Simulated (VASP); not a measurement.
MgO, 2 atoms in the cell. The structure is orthorhombic, space group Imm2 (No. 44). The conventional cell has a = 3.531 Å, b = 5.984 Å, c = 3.767 Å, α = 90.00°, β = 90.00°, γ = 90.00°. Mg (site symmetry mm2) has 2 O at 2.04 Å as nearest neighbours. O (site symmetry mm2) has 2 Mg at 2.04 Å as nearest neighbours. Measurements of this composition are mostly on another form, of space group No. 225. The cell isn't the ideal one: Hg replaced by Mg, lengths x 1.027, strained and moved within the space group.

- Program: VASP 6.6.1
- Task: single point
- Functional: PBE
- Potentials or basis: VASP PAW PBE potentials, release 64 (Mg, O)
- Cutoff: 520 eV
- k mesh: 10 × 10 × 10
- Occupations: gaussian, width 0.02 eV
- Spin: no spin polarisation
- Dipole correction: no
- Further INCAR settings: ALGO = Normal; EDIFF = 1e-06; NBANDS = 11

Potentials or basis: VASP PAW PBE potentials, release 64 (Mg, O).

The run is started by

```sh
$ cat potpaw_PBE.64/Mg/POTCAR potpaw_PBE.64/O/POTCAR > POTCAR
$ mpirun -np 1 vasp_std > vasp.out
```

Hardware: 1 thread of Intel(R) Xeon(R) 6975P-C (Granite Rapids) (shared host).

How long does it take, and how much memory?

It took 34 s on 1 thread of Intel(R) Xeon(R) 6975P-C (Granite Rapids) (shared host), peak memory 0.22 GiB. Counts: scf iterations 13, k points 171.
